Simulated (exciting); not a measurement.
Write the native input for exciting sodium that does the following.

- Task: single point
- Functional: PBE
- Potentials or basis: all-electron LAPW+lo, shipped species files, valence relativity iora*
- rgkmax: 7.8
- k mesh: 9 × 9 × 9
- Occupations: fermi-dirac, width 0.05 eV
- Spin: no spin polarisation
- gmaxvr (cutoff of density and potential): 14 1/bohr
- lmaxapw (and lmaxmat): 10
- lmaxvr: 8
- nempty: 14
- Valence relativity: iora*
- epsengy: 1e-05 Ha
- epspot: 1e-05 Ha
- maxscl: 60
- Muffin-tin radii: Os 2.3, Si 2.0 bohr

Crystal: SiOs.

```
CELL_PARAMETERS angstrom
2.93779 0.00000 0.00000
0.00000 2.93779 0.00000
0.00000 0.00000 2.93779
ATOMIC_POSITIONS crystal
Os 0.00000 0.00000 0.00000
Si 0.50000 0.50000 0.50000
```

The cell comes from a database or a generator and needn't be the stable form of this composition.

The input as run:

input.xml

```xml
<input>
  <title>SiOs</title>
  <structure speciespath="./" tshift="false">
    <crystal scale="1">
      <basevect>5.551616621938 0.000000000000 0.000000000000</basevect>
      <basevect>0.000000000000 5.551616621938 0.000000000000</basevect>
      <basevect>0.000000000000 0.000000000000 5.551616621938</basevect>
    </crystal>
    <species speciesfile="Os.xml" rmt="2.3">
      <atom coord="0.000000000000 0.000000000000 0.000000000000"/>
    </species>
    <species speciesfile="Si.xml" rmt="2">
      <atom coord="0.500000000000 0.500000000000 0.500000000000"/>
    </species>
  </structure>
  <groundstate do="fromscratch" ngridk="9 9 9" rgkmax="7.8" gmaxvr="14" lmaxapw="10" lmaxmat="10" lmaxvr="8" xctype="GGA_PBE" stype="Fermi Dirac" swidth="0.00183747" nempty="14" ValenceRelativity="iora*" epsengy="1e-05" epspot="1e-05" maxscl="60" tforce="true" outputlevel="normal"/>
</input>
```

Potentials or basis: all-electron LAPW+lo, shipped species files, valence relativity iora*.

Command:

```console
$ OMP_NUM_THREADS=1 exciting_smp
```

Results of the run:

```json
{
  "Band gap on the k mesh": "none (metal or under the smearing width)",
  "All electrons inside the program's atomic spheres": "Os 73.73; Si 11.80 (radii Os 2.3, Si 2.0 bohr)"
}
```

Caveat: the log's total energy holds no entropy term; the free energy is that total less TS from the occupations.

It took 60 s on 1 thread of Arm Neoverse V1, with other jobs on the host, peak memory 0.12 GiB.
